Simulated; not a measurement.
## ThH2, space group I4/mmm: a supercell folding check

Computed with an electronic-structure code through its Python package.

The script, `fold.py`:
```python
'''Band folding check for ThH2.'''

import dft as az
from ase import Atoms
import pandas as pd


def main() -> None:
    atoms = Atoms(
        ['Th', 'H', 'H'],
        scaled_positions=[
            (0.0, 0.0, 0.0),
            (0.75, 0.25, 0.5),
            (0.25, 0.75, 0.5),
        ],
        cell=[
            (-2.05, 2.05, 2.515),
            (2.05, -2.05, 2.515),
            (2.05, 2.05, -2.515),
        ],
        pbc=True,
    )
    crystal = az.Crystal.from_ase(atoms)

    # the mesh shrinks as the cell grows, so that all cells sample the same points
    mesh = (8, 8, 8)
    rows = []
    for repeats in [(1, 1, 1), (1, 2, 1), (2, 2, 1)]:
        base = (
            crystal.supercell(*repeats).calculation()
            .scf(tolerance=1e-08)
            .functional('r2scan')
            .occupations('gaussian', width=0.05)
            .basis(500)
            .pseudopotentials('paw')
            .kpoints(*(k // n for k, n in zip(mesh, repeats)))
        )
        report = base.run().report
        n = len(report['lattice']['sites'])
        rows.append((repeats, n, report['free_energy_ev'] / n, report['fermi_energy_ev'], report['n_kpoints'], report['n_symmetry_ops']))
    print(pd.DataFrame(rows, columns=['repeats', 'atoms', 'F/atom eV', 'Fermi level eV', 'k-points', 'symmetry operations']).round(4).to_string(index=False))


if __name__ == '__main__':
    main()
```

`python fold.py` gives:
```text
  repeats  atoms  F/atom eV  Fermi level eV  k-points  symmetry operations
(1, 1, 1)      3 -4426.0383         12.6998        59                   16
(1, 2, 1)      6 -4426.0383         12.6998        78                    8
(2, 2, 1)     12 -4426.0383         12.6998        44                   16
```

Caveats:
- Total energies depend on the potentials; only differences at equal settings carry meaning.
- For a metal this k-point mesh is coarse: on a finer one energies can move by several to tens of meV an atom and pressures by half a GPa or more, differences at one mesh by less.
- Spin-orbit coupling, which matters for elements this heavy, is left out.
- The structure is a deposited one; some such entries were measured under pressure or heat, so a shift against it needn't be the functional's error alone.
- The count of operations in a supercell holds its pure translations too, and an uneven repeat can lower the point group.
- Wall time of the script: 40 s on 1 thread of Intel(R) Xeon(R) Platinum 8375C CPU @ 2.90GHz (Ice Lake) (shared host), peak memory 1.1 GiB.

(Lines on the test bed's own set-up are left out of the output.)
